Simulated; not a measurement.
ZnSnAs2: the effect of functional

The system is ZnSnAs2.

```
Sn As Zn
1.0
    -2.92550    2.92550    5.85100
     2.92550   -2.92550    5.85100
     2.92550    2.92550   -5.85100
Sn As Zn
2 4 2
Direct
  0.25000 0.75000 0.50000
  0.50000 0.50000 0.00000
  0.11200 0.62500 0.98700
  0.87500 0.88800 0.51300
  0.63800 0.12500 0.01300
  0.37500 0.36200 0.48700
  0.75000 0.25000 0.50000
  0.00000 0.00000 0.00000
```

Alike in all runs:

* Program: an electronic-structure code
* Task: band structure
* Potentials or basis: all-electron LAPW, scalar-relativistic
* Basis error allowed: 0.002 eV/atom
* k mesh: 7 × 7 × 7
* Occupations: fermi-dirac, width 0.05 eV
* Spin: no spin polarisation

```csv
functional,cutoff,pressure (GPa),largest force (eV/Å)
LDA,281 eV (chosen from the basis error),-1.3,0.68
PBEsol,280 eV (chosen from the basis error),0.5,0.68
r2SCAN,280 eV (chosen from the basis error),?,?
```

What does the run with functional r2SCAN give?

Pressure 1.2 GPa; largest force 0.60 eV/Å.

Runs at the PBE level aren't shown here.

Wall-clock times with 8 atoms in the input: LDA band structure, 2.8 min; PBEsol band structure, 2.9 min; r2SCAN band structure, 2.9 min. They ran on 4 threads of Arm Neoverse V2. This isn't a like-for-like benchmark. The hosts were shared with other jobs. The program was a development build.
